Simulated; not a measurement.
**ZrNb (Cmmm), clamped-ion strain scan**

Computed with an electronic-structure code, DFT LDA, scalar-relativistic, plane waves, PAW. Cutoff 420 eV, Γ-centred 16×16×10 k-points, Gaussian smearing of 0.15 eV. No spin polarisation. Energies are free energies at this smearing, counted from the undisturbed cell; pressure is positive in compression.

The undisturbed cell (as given, not relaxed at this level; it stands at -9.4 GPa, and it needn't be the usual structure):

```
CELL_PARAMETERS angstrom
1.72019 -2.43956 0.00000
1.72019 2.43956 0.00000
0.00000 0.00000 4.86949
ATOMIC_POSITIONS crystal
Zr 0.50000 0.50000 0.50000
Nb 0.00000 0.00000 0.00000
```

The cell is strained by ε times the Voigt pattern (1, -1, 0, 0, 0, 0) (xx, yy, zz, yz, xz, xy; engineering shear) with fractional coordinates fixed. The cell is metallic on the mesh throughout. At -9 GPa the given cell is far from its own equilibrium, so these figures belong to a strongly strained crystal.

**Question.** Over the sampled range (-0.0600 to 0.0450), is the undisturbed cell the lowest point?

**Answer.** Yes, every other sampled point lies higher.

The scan:

| ε | ΔE (meV/atom) |
| --- | --- |
| -0.0600 | 14.3 |
| -0.0300 | 3.7 |
| 0.0000 | 0.0 |
| 0.0450 | 9.7 |

Run times: 4 of the runs behind this (LDA single point; inputs of 2 atoms) needed 15 to 21 s of wall time each, on one thread (processor not recorded). Launch command: `dft run input.yaml --threads 1 --pin off --max-ram 1228MiB --backend cpu --events-out ev --progress --plain --runs-dir out`. The program was a development build.
